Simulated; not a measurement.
**MgTe₂: the gap from level to level**

A database entry relaxed whole under r2SCAN at zero pressure (Pa-3, No. 205):

```
Mg Te
1.0
     7.08731    0.00000    0.00000
     0.00000    7.08731    0.00000
     0.00000    0.00000    7.08731
Mg Te
4 8
Direct
  0.00000 0.00000 0.00000
  0.50000 0.00000 0.50000
  0.50000 0.50000 0.00000
  0.00000 0.50000 0.50000
  0.38742 0.38742 0.38742
  0.11258 0.61258 0.88742
  0.88742 0.11258 0.61258
  0.61258 0.88742 0.11258
  0.61258 0.61258 0.61258
  0.88742 0.38742 0.11258
  0.11258 0.88742 0.38742
  0.38742 0.11258 0.88742
```

Its volume is 29.67 Å³ an atom, +2.7 % against the entry's 28.89, a cell as deposited in COD (1969).

Single points on this cell with plane-wave PAW DFT (r2SCAN 500 eV, hybrids 420 eV; fermi-dirac occupations of width 0.020 eV; no moments): r2SCAN on a 4×4×4 Γ-centred mesh; r2SCAN with spin-orbit coupling on a 4×4×4 Γ-centred mesh; HSE06 on a 4×4×4 Γ-centred mesh; PBE0 on a 4×4×4 Γ-centred mesh.

Problem. What does each level give for gap and charges?

Solution. The runs give:

| level | gap (eV), or kind | pressure (GPa) | Bader charge of Mg (e) | Bader charge of Te (e) |
| --- | --- | --- | --- | --- |
| r2SCAN | 1.41 | 0.0 | +1.63 | -0.81 |
| r2SCAN with spin-orbit coupling | 1.33 | 0.1 | +1.63 | -0.81 |
| HSE06 | 1.87 | -0.7 | +1.61 | -0.80 |
| PBE0 | 2.54 | -0.7 | +1.61 | -0.81 |

Under r2SCAN the gap is 1.41 eV, over mesh and band path. HSE06 moves it by +0.47 eV and PBE0 by +1.13 eV; PBE0 keeps its exact exchange at long range, which widens the gap over HSE06's by 0.67 eV on their common mesh. Spin-orbit coupling moves the r2SCAN gap by -0.08 eV.

Caveats: the relaxation kept the start's symmetry; HSE06 is read on its mesh and at the zone's corners, PBE0 on its mesh alone; hybrid pressures are good to a few tenths of a GPa; pressure is positive in compression.

Time and hardware: 5 timed runs behind this (inputs of 12 atoms) needed 85 s to 10 min of wall time each (median 3 min), on 4 threads of Intel Xeon Platinum 8488C (Sapphire Rapids). Launch command: `dft run input.yaml --threads 4 --pin off --max-ram 10240MiB --backend cpu --events-out ev --progress --plain --runs-dir out`. The hosts were shared, and the program was a development build.
